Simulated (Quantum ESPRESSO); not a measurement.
# TlI (Pm-3m) in Quantum ESPRESSO: a series of runs, part 2 of 2

Quantum ESPRESSO 7.5. The steps go on from the part before.

### 4 Band structure, r2SCAN

pw.in reads:

```
&CONTROL
  calculation = 'scf'
  prefix = 'pwscf'
  outdir = './tmp'
  pseudo_dir = './pseudo'
  tprnfor = .true.
  tstress = .true.
  disk_io = 'low'
/
&SYSTEM
  ibrav = 0
  nat = 2
  ntyp = 2
  ecutwfc = 75
  nbnd = 22
  input_dft = 'r2scan'
  occupations = 'smearing'
  smearing = 'fd'
  degauss = 0.00367493
  nosym = .true.
/
&ELECTRONS
  conv_thr = 1d-08
  electron_maxstep = 120
  mixing_beta = 0.5
/
ATOMIC_SPECIES
Tl   204.3800 Tl_ONCV_PBE-1.2.upf
I    126.9045 I_ONCV_PBE-1.2.upf
CELL_PARAMETERS angstrom
   4.1980000000    0.0000000000    0.0000000000
   0.0000000000    4.1980000000    0.0000000000
   0.0000000000    0.0000000000    4.1980000000
ATOMIC_POSITIONS crystal
Tl     0.0000000000    0.0000000000    0.0000000000
I      0.5000000000    0.5000000000    0.5000000000
K_POINTS automatic
4 4 4 0 0 0
```

bands.in reads:

```
&CONTROL
  calculation = 'bands'
  prefix = 'pwscf'
  outdir = './tmp'
  pseudo_dir = './pseudo'
  disk_io = 'low'
  verbosity = 'high'
/
&SYSTEM
  ibrav = 0
  nat = 2
  ntyp = 2
  ecutwfc = 75
  nbnd = 22
  input_dft = 'r2scan'
  occupations = 'smearing'
  smearing = 'fd'
  degauss = 0.00367493
  nosym = .true.
/
&ELECTRONS
  conv_thr = 1d-08
  electron_maxstep = 120
  mixing_beta = 0.5
  diago_full_acc = .true.
  startingwfc = 'random'
/
ATOMIC_SPECIES
Tl   204.3800 Tl_ONCV_PBE-1.2.upf
I    126.9045 I_ONCV_PBE-1.2.upf
CELL_PARAMETERS angstrom
   4.1980000000    0.0000000000    0.0000000000
   0.0000000000    4.1980000000    0.0000000000
   0.0000000000    0.0000000000    4.1980000000
ATOMIC_POSITIONS crystal
Tl     0.0000000000    0.0000000000    0.0000000000
I      0.5000000000    0.5000000000    0.5000000000
K_POINTS crystal
60
 0.0000000000  0.0000000000  0.0000000000 1
 0.0000000000  0.0714285714  0.0000000000 1
 0.0000000000  0.1428571429  0.0000000000 1
 0.0000000000  0.2142857143  0.0000000000 1
 0.0000000000  0.2857142857  0.0000000000 1
 0.0000000000  0.3571428571  0.0000000000 1
 0.0000000000  0.4285714286  0.0000000000 1
 0.0000000000  0.5000000000  0.0000000000 1
 0.0714285714  0.5000000000  0.0000000000 1
 0.1428571429  0.5000000000  0.0000000000 1
 0.2142857143  0.5000000000  0.0000000000 1
 0.2857142857  0.5000000000  0.0000000000 1
 0.3571428571  0.5000000000  0.0000000000 1
 0.4285714286  0.5000000000  0.0000000000 1
 0.5000000000  0.5000000000  0.0000000000 1
 0.4545454545  0.4545454545  0.0000000000 1
 0.4090909091  0.4090909091  0.0000000000 1
 0.3636363636  0.3636363636  0.0000000000 1
 0.3181818182  0.3181818182  0.0000000000 1
 0.2727272727  0.2727272727  0.0000000000 1
 0.2272727273  0.2272727273  0.0000000000 1
 0.1818181818  0.1818181818  0.0000000000 1
 0.1363636364  0.1363636364  0.0000000000 1
 0.0909090909  0.0909090909  0.0000000000 1
 0.0454545455  0.0454545455  0.0000000000 1
 0.0000000000  0.0000000000  0.0000000000 1
 0.0357142857  0.0357142857  0.0357142857 1
 0.0714285714  0.0714285714  0.0714285714 1
 0.1071428571  0.1071428571  0.1071428571 1
 0.1428571429  0.1428571429  0.1428571429 1
 0.1785714286  0.1785714286  0.1785714286 1
 0.2142857143  0.2142857143  0.2142857143 1
 0.2500000000  0.2500000000  0.2500000000 1
 0.2857142857  0.2857142857  0.2857142857 1
 0.3214285714  0.3214285714  0.3214285714 1
 0.3571428571  0.3571428571  0.3571428571 1
 0.3928571429  0.3928571429  0.3928571429 1
 0.4285714286  0.4285714286  0.4285714286 1
 0.4642857143  0.4642857143  0.4642857143 1
 0.5000000000  0.5000000000  0.5000000000 1
 0.4545454545  0.5000000000  0.4545454545 1
 0.4090909091  0.5000000000  0.4090909091 1
 0.3636363636  0.5000000000  0.3636363636 1
 0.3181818182  0.5000000000  0.3181818182 1
 0.2727272727  0.5000000000  0.2727272727 1
 0.2272727273  0.5000000000  0.2272727273 1
 0.1818181818  0.5000000000  0.1818181818 1
 0.1363636364  0.5000000000  0.1363636364 1
 0.0909090909  0.5000000000  0.0909090909 1
 0.0454545455  0.5000000000  0.0454545455 1
 0.0000000000  0.5000000000  0.0000000000 1
 0.5000000000  0.5000000000  0.0000000000 1
 0.5000000000  0.5000000000  0.0625000000 1
 0.5000000000  0.5000000000  0.1250000000 1
 0.5000000000  0.5000000000  0.1875000000 1
 0.5000000000  0.5000000000  0.2500000000 1
 0.5000000000  0.5000000000  0.3125000000 1
 0.5000000000  0.5000000000  0.3750000000 1
 0.5000000000  0.5000000000  0.4375000000 1
 0.5000000000  0.5000000000  0.5000000000 1
```

Potentials or basis: SG15 PBE 1.2.

On the command line:

```console
$ OMP_NUM_THREADS=1 mpirun -n 2 pw.x -nk 2 -in pw.in > pw.out
$ OMP_NUM_THREADS=1 mpirun -n 2 pw.x -nk 2 -in bands.in > bands.out
```

pw.out:

```text
This program is part of the open-source Quantum ESPRESSO suite
     for quantum simulation of materials; please cite
         "P. Giannozzi et al., J. Phys.:Condens. Matter 21 395502 (2009);
         "P. Giannozzi et al., J. Phys.:Condens. Matter 29 465901 (2017);
         "P. Giannozzi et al., J. Chem. Phys. 152 154105 (2020);
     in publications or presentations arising from this work. More details at

     IMPORTANT: XC functional enforced from input :
     Exchange-correlation= R2SCAN
                           (   0   0   0   0   0 497 498)
     Any further DFT definition will be discarded
     Please, verify this is what you really want

     K-points division:     npool     =       2
     Subspace diagonalization in iterative solution of the eigenvalue problem:
     a serial algorithm will be used

     G-vector sticks info
     --------------------
     sticks:   dense  smooth     PW     G-vecs:    dense   smooth      PW
[... 405 lines left out ...]
    10.1821  10.4020  16.8536  18.7919  18.7919  19.8567

          k =-0.5000-0.5000-0.5000 (  5520 PWs)   bands (ev):

   -36.0514 -36.0514 -36.0514 -36.0486 -36.0486  -4.6867  -3.2625  -3.2625
    -3.2625  -3.1284  -3.1283   2.8804   5.0605   5.0605   5.0605   8.8139
     8.8139   8.8139  20.5647  20.5647  20.5647  23.0895

     the Fermi energy is     7.7320 ev

!    total energy              =    -293.32060760 Ry
     estimated scf accuracy    <          3.7E-09 Ry
     smearing contrib. (-TS)   =      -0.00000000 Ry
     internal energy E=F+TS    =    -293.32060760 Ry

     The total energy is F=E-TS. E is the sum of the following terms:
     one-electron contribution =    -123.41179535 Ry
     hartree contribution      =      69.79254949 Ry
     xc contribution           =     -31.21487570 Ry
     ewald contribution        =    -208.48648604 Ry

     convergence has been achieved in  10 iterations

     Forces acting on atoms (cartesian axes, Ry/au):

     atom    1 type  1   force =    -0.00001034   -0.00001224    0.00000779
     atom    2 type  2   force =     0.00001034    0.00001224   -0.00000779

     Total force =     0.000025     Total SCF correction =     0.000005
     SCF correction compared to forces is large: reduce conv_thr to get better values

     Computing stress (Cartesian axis) and pressure

          total   stress  (Ry/bohr**3)                   (kbar)     P=        3.17
   0.00002154   0.00000000  -0.00000000            3.17        0.00       -0.00
   0.00000000   0.00002154  -0.00000000            0.00        3.17       -0.00
  -0.00000000  -0.00000000   0.00002154           -0.00       -0.00        3.17

=------------------------------------------------------------------------------=
   JOB DONE.
=------------------------------------------------------------------------------=
```

What came out:

```yaml
Free_energy: -3990.8302 eV
Pressure: 0.3 GPa
Band_gap_on_the_k_mesh: 2.27 eV, indirect (least direct gap 2.55 eV)
Band_gap_along_the_path: 2.12 eV, indirect (least direct gap 2.55 eV)
```

Levels at the corners of the path, in eV from the valence-band top:
```
point  band 11  band 12  band 13  band 14  band 15  band 16  band 17  band 18  band 19  band 20
    Γ    -9.86    -4.74    -0.88    -0.88    -0.88     6.76     6.76     6.84     6.84     6.84
    X    -9.86    -5.75    -0.28    -0.28    -0.16     2.39     5.21     5.21     7.73     9.93
    M    -9.77    -4.47    -2.66    -2.66    -0.15     5.14     5.14     6.43     7.89     9.33
    Γ    -9.86    -4.74    -0.88    -0.88    -0.88     6.76     6.76     6.84     6.84     6.84
    R    -9.83    -3.82    -1.64    -1.64    -1.64     2.12     2.12     2.12    13.87    13.87
    X    -9.86    -5.75    -0.28    -0.28    -0.16     2.39     5.21     5.21     7.73     9.93
    M    -9.77    -4.47    -2.66    -2.66    -0.15     5.14     5.14     6.43     7.89     9.33
    R    -9.83    -3.82    -1.64    -1.64    -1.64     2.12     2.12     2.12    13.87    13.87
```

Caveat: the potentials were made for another functional, which shifts forces and pressure; spin-orbit coupling is left out, which as a rule narrows the gap of such compounds by several tenths of an eV; the mesh misses the band edges, which the band path finds closer together.

### 5 Summary

| level | potentials or basis | k mesh | cutoff (eV) | form of the LDA correlation | SCF threshold | symmetry | gap on the mesh (eV) | pressure (GPa) |
| --- | --- | --- | --- | --- | --- | --- | --- | --- |
| LDA | GBRV 1.5 LDA | 6 × 6 × 6 | 612 | PZ81 | 4e-10 Ry | - | 1.46 | -2.3 |
| PBEsol | GBRV 1.5 PBEsol | 6 × 6 × 6 | 612 | - | 4e-10 Ry | - | 1.52 | -1.0 |
| r2SCAN | SG15 PBE 1.2 | 4 × 4 × 4 | 1020 | - | 1e-08 Ry | off | 2.27 | 0.3 |

Alike in all rows: task band structure; no spin polarisation; cell as given; smearing fermi-dirac 0.05 eV.

Caveats: spin-orbit coupling is left out, which as a rule narrows the gap of such compounds by several tenths of an eV; some levels on the path didn't converge (some runs); the potentials were made for another functional, which shifts forces and pressure (some runs); the mesh misses the band edges, which the band path finds closer together (some runs).

Absolute energies hang on the potentials; compare differences alone.
